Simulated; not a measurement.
**AlSb: how the settings move a single-point run**

Aim: see which settings change the result for AlSb, by how much, and at what cost.

Method: reference: DFT, r2SCAN, all-electron PAW with datasets made for the crystal, scalar-relativistic.

## Step 1: The system as given

It takes space group F-43m (No. 216, cubic). The conventional cell has a = 6.043 Å, b = 6.043 Å, c = 6.043 Å, α = 90.00°, β = 90.00°, γ = 90.00°. Around Al (site symmetry -43m) lie 4 Sb at 2.62 Å. Sb (site symmetry -43m) has 4 Al at 2.62 Å as nearest neighbours.

Coordinates:

```cif
data_structure
_symmetry_space_group_name_H-M 'P 1'
_symmetry_Int_Tables_number 1
_cell_length_a 4.2732
_cell_length_b 4.2732
_cell_length_c 4.2732
_cell_angle_alpha 60.000
_cell_angle_beta 60.000
_cell_angle_gamma 60.000
_cell_volume 55.17
loop_
_atom_site_label
_atom_site_type_symbol
_atom_site_fract_x
_atom_site_fract_y
_atom_site_fract_z
_atom_site_occupancy
Al1 Al 0.75000 0.75000 0.75000 1
Sb1 Sb 0.00000 0.00000 0.00000 1
```

## Step 2: Baseline

The input, input.yaml:

```yaml
crystal:
  lattice:
    - [0.0, 3.0216030335, 3.0216030335]
    - [3.0216030335, 0.0, 3.0216030335]
    - [3.0216030335, 3.0216030335, 0.0]
  atoms:
    - { symbol: Al, position: [0.75, 0.75, 0.75] }
    - { symbol: Sb, position: [0.0, 0.0, 0.0] }
kpoints:
  mp_grid: { grid: [9, 9, 9] }
scf:
  occupations: { method: fermi_dirac, width: 0.05 }
hamiltonian:
  xc: r2scan
  pseudopotentials: { kind: all_electron, datasets: crystal }
output:
  forces: true
  stress: true
  eigenvalues: true
  efg: { contact_densities: true }
```

Launch:

```bash
$ dft run input.yaml --threads 1 --pin off --max-ram 2048MiB --backend cpu --events-out ev --progress --plain --runs-dir out
```

Excerpt of the output:

```text
[...]
Basis set: ecut = 240 eV, 459 PW (Γ), exchange–correlation on 90×90×90 points (27 copies of the dense FFT grid, shifted against one another)
[...]
k-points: 35 of 729 (time reversal used)
[...]
SCF iter   1: F=—  HF=-183003.529807 eV  |F-HF|=—  |Δ(HF+E_count)|=         —  Δρ=3.10e-2  dr2=5.56e-1  dr2_τ=5.21e-3  ethr=2.91e-3  ⟨swp⟩=3.5  Hψ=2489  notcnv=0
preconditioner: auto → none  [insulator: Δε(μ)=1.568 eV  Ē_g=9.583 eV  σ=0.050 eV  W_gap=1.00  n_scr=14 (ndim 8)  ℏωp=14.1 eV  f_vac=0.003  D(μ)=0.00/eV (n_scr^D=0)  ε∞_Penn≈3.2]
SCF iter   2: F=—  HF=-183003.475680 eV  |F-HF|=—  |Δ(HF+E_count)|=   5.41e-2  Δρ=1.49e-2  dr2=1.07e-1  dr2_τ=2.04e-4  ethr=2.91e-3  ⟨swp⟩=2.9  Hψ=947  notcnv=0  defer=1
[...]
SCF iter   7: F=—  HF=-183003.482546 eV  |F-HF|=—  |Δ(HF+E_count)|=   1.39e-6  Δρ=7.39e-6  dr2=1.43e-8  dr2_τ=1.02e-9  ethr=9.88e-10  ⟨swp⟩=3.1  Hψ=1089  notcnv=0
SCF iter   8: F=-183003.482546 eV  HF=-183003.482546 eV  |F-HF|=2.33e-10  |Δ(HF+E_count)|=   1.24e-7  Δρ=9.58e-7  dr2=7.88e-10  dr2_τ=4.67e-12  ethr=7.97e-11  ⟨swp⟩=3.2  Hψ=1091  notcnv=0
[...]
SCF converged after 8 iterations
Free energy (F): -183003.482546 eV
[...]
E sigma→0 (E₀):  -183003.482546 eV
[...]
Fermi energy:    9.300779 eV
[...]
  P = ⅓ Tr σ = 4.2337 GPa (42.337 kbar)
[...]
```

Run time: 12 s. Hardware: 1 thread of Arm Neoverse V1, shared host; peak memory 0.49 GiB.

## Step 3: Again, with preconditioner local_kerker, xc pbe

input.yaml: that of step 2 with these lines changed.

```diff
@@ -12,4 +12,5 @@
   occupations: { method: fermi_dirac, width: 0.05 }
+  mixing: { preconditioner: local_kerker }
 hamiltonian:
-  xc: r2scan
+  xc: pbe
   pseudopotentials: { kind: all_electron, datasets: crystal }
```

Launch:

```bash
$ dft run input.yaml --threads 1 --pin off --max-ram 2048MiB --backend cpu --events-out ev --progress --plain --runs-dir out
```

The program printed, cut to the lines that bear on the results:

```text
[...]
Sb: output.efg is read without spin–orbit coupling, which moves field gradients at and beside such atoms by some per cent and up to a factor of two; PAW files take it under magnetization.noncollinear and magnetization.spin_orbit
[...]
Pseudopotentials: kind: all_electron
Pseudopotential: Al, paw, valence charge 11, recommended cutoff 140 eV (normal), Koelling and Harmon's equation, gaussian nucleus
Pseudopotential: Sb, paw, valence charge 15, recommended cutoff 140 eV (normal), Koelling and Harmon's equation, gaussian nucleus
Functional definition: PBE
[...]
Crystal: 2 atoms, lattice volume = 55.175 Å³
Basis set: ecut = 140 eV, 181 PW (Γ), exchange–correlation on 48×48×48 points (8 copies of the dense FFT grid, shifted against one another)
Bands: 8, of which v1, the nominal top of the filled ones, is band 4 counted from 1 (3 counted from 0)
Symmetry: 24 space group operations
Space group: F-43m (ITA 216), of the structure as read, at distance tolerance 3.8e-5 Å
k-points: 35 of 729 (time reversal used)
[...]
SCF iter   1: F=—  HF=-182976.029697 eV  |F-HF|=—  |Δ(HF+E_count)|=         —  Δρ=2.96e-2  dr2=5.14e-1  ethr=6.71e-3  ⟨swp⟩=3.9  Hψ=1987  notcnv=0
[...]
SCF iter   8: F=-182975.984719 eV  HF=-182975.984719 eV  |F-HF|=5.82e-10  |Δ(HF+E_count)|=   9.98e-9  Δρ=2.15e-6  dr2=3.77e-9  ethr=3.52e-10  ⟨swp⟩=2.9  Hψ=486  notcnv=0
[...]
SCF converged after 8 iterations
Free energy (F): -182975.984717 eV
[...]
By the cutoff:   a pressure is off by up to 0.006 GPa (1.2 times the spheres' own share and the shells' term, over an atom's volume, and 0.004 GPa: a bound that held against runs at twice the plane waves)
Past the cutoffs: a stress includes 0.0026 GPa for waves and charges beyond them, in addition to the slope of what the spheres take
In the spheres:  the bands' charges fall short by 8.5e-7 e at most (sound up to 1e-3), those of shells solved beside the bands by 6.9e-7 e (sound up to 5e-4)
Fermi energy:    9.317851 eV
[...]
  The terms above E_closure are by the made datasets' own strengths, without shells solved beside the bands.
--- Forces (eV/Å), atoms counted from 1 ---
  atom   1  Al     0.00000000    -0.00000000     0.00000000
  atom   2  Sb    -0.00000000    -0.00000000     0.00000000
[...]
--- Stress (GPa, compression-positive) ---
        5.323196       0.000000      -0.000000
        0.000000       5.323196       0.000000
        0.000000       0.000000       5.323196
  P = ⅓ Tr σ = 5.3232 GPa (53.232 kbar)
  It holds what live shells' own plane waves past their cutoff add
--- PAW observables at the nuclei: V_zz in 10²¹ V/m², potentials from the cell's mean, atoms counted from 1 ---
  atom   1  Al V_zz =    +0.000000   η = 0.0000   by run symmetry: forbidden
            electrostatic potential = -1228.556745 V   contact ρ = 10091.858852 e/Å³
  atom   2  Sb V_zz =    -0.000000   η = 0.0000   by run symmetry: forbidden
            electrostatic potential = -8406.970282 V   contact ρ = 1349933.389967 e/Å³
--- Band table (eV; the first three rows and the last of 35) ---
  k-point 0: bands = ["-2.2415", "8.7631", "8.7631", "8.7631", "10.7423", "11.9139"]
[...]
```

It took 5.4 s on 1 thread of Arm Neoverse V1, shared host; peak memory 0.43 GiB.

A change of functional puts the total energy on another scale; the pressure goes from 4.2 to 5.3 GPa and the gap on the mesh goes from 1.41 to 1.13 eV. At this fixed cell a higher pressure means that this functional prefers a larger volume than the reference. Cost: the same number of cycles, 5.4 s against 12 s.

## Step 4: Comparison

```
                                   run     ending   energy change  pressure (GPa)  gap (eV)  force (eV/Å)  cycles   time
                             reference  converged               -             4.2      1.41          0.00       8   12 s
1: preconditioner local_kerker, xc pbe  converged  not comparable             5.3      1.13          0.00       8  5.4 s
```

Residual by cycle in the longest SCF loop of each run; runs are numbered as in the table. The quantity is the density residual dr2, in eV.

```
cycle  reference    run 1
    1      0.556    0.514
    2      0.107    0.187
    3     0.0121  0.00464
    4     2.6e-4   9.0e-4
    5     1.7e-5   1.1e-5
    6     1.8e-7   6.7e-7
    7     1.4e-8   2.8e-8
    8    7.9e-10   3.8e-9
```

**Reading.** Total energies don't compare across a change of functional; the pressure goes from 4.2 to 5.3 GPa and the gap on the mesh goes from 1.41 to 1.13 eV. At this fixed cell a higher pressure means that this functional prefers a larger volume than the reference. Cost: the same number of cycles, 5.4 s against 12 s.

The datasets were made anew for the changed input, so energy differences between these runs can be off by several times the datasets' stated error.
